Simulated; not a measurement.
Crystal: CuF2.

```
Cu F
1.0
    -1.86640    1.86640    5.96693
     1.86640   -1.86640    5.96693
     1.86640    1.86640   -5.96693
Cu F
1 2
Direct
  0.00000 0.00000 0.00000
  0.00000 0.50000 0.50000
  0.50000 0.00000 0.50000
```

The cell comes from a database or a generator and needn't be the stable form of this composition.

Base run:

| Item | Value |
| --- | --- |
| Program | unnamed code |
| Functional | PBEsol |
| Potentials or basis | built-in PAW |
| Cutoff | 420 eV |
| Density cutoff | 1680 eV |
| k mesh | 10 × 10 × 10 |
| Occupations | fermi-dirac, width 0.05 eV |
| Spin | no spin polarisation |
| Hubbard terms | Cu d U = 6 eV |

Its results: band gap on the k mesh none (metal or under the smearing width); pressure -0.6 GPa.

Question: The run is repeated on the same cell with these changes: hubbard terms from Cu d U = 6 eV to Cu d U = 1 eV. What comes out?

Answer: Band gap on the k mesh none (metal or under the smearing width); pressure -1.1 GPa.

Caveats: an odd number of electrons without spin polarisation forces a metal; a magnetic or distorted state may lie lower; the run has no spin polarisation; U without spin polarisation on a metal has little footing; the PAW data sets come from PBE, with cores solved anew for the run's functional, which leaves a small shift of forces and pressure.

Not every run made on this cell is shown here.

Of two timed runs behind this (PBEsol+U band structure; inputs of 3 atoms), the shorter took 27 s of wall time and the longer 30 s, on 2 threads of Intel Xeon at 2.5 GHz (Skylake/Cascade Lake). Launch command: `dft run input.yaml --threads 2 --pin off --max-ram 5632MiB --backend cpu --events-out ev --progress --plain --runs-dir out`. The hosts were shared, and the program was a development build.
